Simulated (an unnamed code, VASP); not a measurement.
Given: the input of a run of the unnamed code on MgSe.

The input input.yaml:

```yaml
crystal:
  lattice:
    - [4.3042621001, 0.0, 0.0]
    - [-2.1521310501, 3.7276003233, 0.0]
    - [0.0, 0.0, 6.9504129063]
  atoms:
    - { symbol: Se, position: [0.3333333333, 0.6666666667, 0.37668776] }
    - { symbol: Se, position: [0.6666666667, 0.3333333333, 0.87668776] }
    - { symbol: Mg, position: [0.3333333333, 0.6666666667, 0.99831224] }
    - { symbol: Mg, position: [0.6666666667, 0.3333333333, 0.49831224] }
hamiltonian:
  xc: pbe
  pseudopotentials: { kind: paw }
kpoints:
  mp_grid: { grid: [7, 7, 4] }
scf:
  occupations: { method: fermi_dirac, width: 0.05 }
output:
  forces: true
  stress: true
  eigenvalues: true
```

Potentials or basis: unnamed-code PAW.

The run is started by

```console
$ dft run input.yaml --threads 2 --pin off --max-ram 5120MiB --backend cpu --events-out ev --progress --plain --runs-dir out
```

Problem. Set up the same calculation for VASP 6.6.1. Potentials there: VASP PAW PBE potentials, release 64 (Se, Mg).

Solution. As run (the cutoff follows the program's own potentials):

The input INCAR:

```
PREC = Accurate
ENCUT = 520
EDIFF = 1E-7
ISMEAR = -1
SIGMA = 0.05
LREAL = False
LASPH = True
NELM = 100
ALGO = Normal
ISIF = 2
LWAVE = False
LCHARG = False
GGA = PE
NBANDS = 16
```

Contents of KPOINTS:

```
regular mesh
0
Gamma
  7 7 4
```

POSCAR

```
MgSe
1.0
    4.3042621001      0.0000000000      0.0000000000
   -2.1521310501      3.7276003233      0.0000000000
    0.0000000000      0.0000000000      6.9504129063
Se Mg
2 2
Direct
    0.3333333333      0.6666666667      0.3766877600
    0.6666666667      0.3333333333      0.8766877600
    0.3333333333      0.6666666667      0.9983122400
    0.6666666667      0.3333333333      0.4983122400
```

Potentials or basis: VASP PAW PBE potentials, release 64 (Se, Mg).

Launch:

```bash
$ cat potpaw_PBE.64/Se/POTCAR potpaw_PBE.64/Mg/POTCAR > POTCAR
$ mpirun -np 1 vasp_std > vasp.out
```

Both were run:

|  | VASP | unnamed code | unnamed code less VASP |
| --- | --- | --- | --- |
| gap on the k mesh at the Fermi level (eV) | 2.41 | 2.42 | +0.009 |
| least direct gap on the mesh (eV) | 2.41 | 2.42 | +0.009 |
| pressure (GPa) | -1.5 | -1.4 | +0.06 |

The two sets of potentials don't hold the same shells in valence.

Caveats: odd divisions of the mesh miss points on the zone boundary, where band edges often lie, so the gap on the mesh can be too wide (unnamed code).

Time and hardware:

- unnamed code: 3.1 s of wall time on 2 threads of an Arm Neoverse V2, started by `dft run input.yaml --threads 2 --pin off --max-ram 5120MiB --backend cpu --events-out ev --progress --plain --runs-dir out`.

Each time is that of a single run on a shared host, so it is rough. A time includes anything else that the run computed. The unnamed code was a development build. These times show the scale of the cost.
